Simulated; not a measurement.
# FeP2 (Pnnm): equation of state

Aim: energy against volume of FeP2 in PBE, for its equilibrium volume and stiffness.

Program: an electronic-structure code. These are calculated values, not measurements. Logs are shortened: lines on timing, memory, paths and dates and some standing lists are left out, and cuts for length are marked.

**1. Starting point**

Symmetry: Pnnm, No. 58, orthorhombic system. The conventional cell has a = 4.918 Å, b = 5.627 Å, c = 2.715 Å, α = 90.00°, β = 90.00°, γ = 90.00°. Fe (site symmetry 2/m) has 6 P at 2.24 Å as nearest neighbours. Around P (site symmetry m) lie 1 P at 2.23 Å and 3 Fe at 2.24 Å.

The cell comes from a database or a generator and needn't be the stable form of this composition.

**2. Equation of state, PBE, collinear spin, ferromagnetic start**

Potentials or basis: all-electron LAPW, scalar-relativistic.

No new run: the results of the series are fitted here.

Results:

```yaml
Equilibrium_volume: 12.72 Å³/atom
Bulk_modulus_at_fixed_shape_and_positions: 185 GPa
Pressure_derivative_of_the_bulk_modulus: 4.6
```

Energy against volume, from the lowest point:
```csv
volume (Å³/atom),energy (meV/atom)
11.773,46.87
12.024,24.36
12.274,9.56
12.525,1.67
12.775,0.00
13.026,3.90
13.276,12.74
```

Caveat: the cell was scaled at fixed shape and fractional positions, which overstates the stiffness of a crystal with free parameters, most of all of layers and chains; the starting moments weren't kept.

Timing: the PBE equation of state behind this (6 atoms in its input) took 9.7 min of wall time on 4 threads of Intel Xeon Platinum 8259CL (Skylake/Cascade Lake). The host was shared, so the time is rough. The program was a development build.
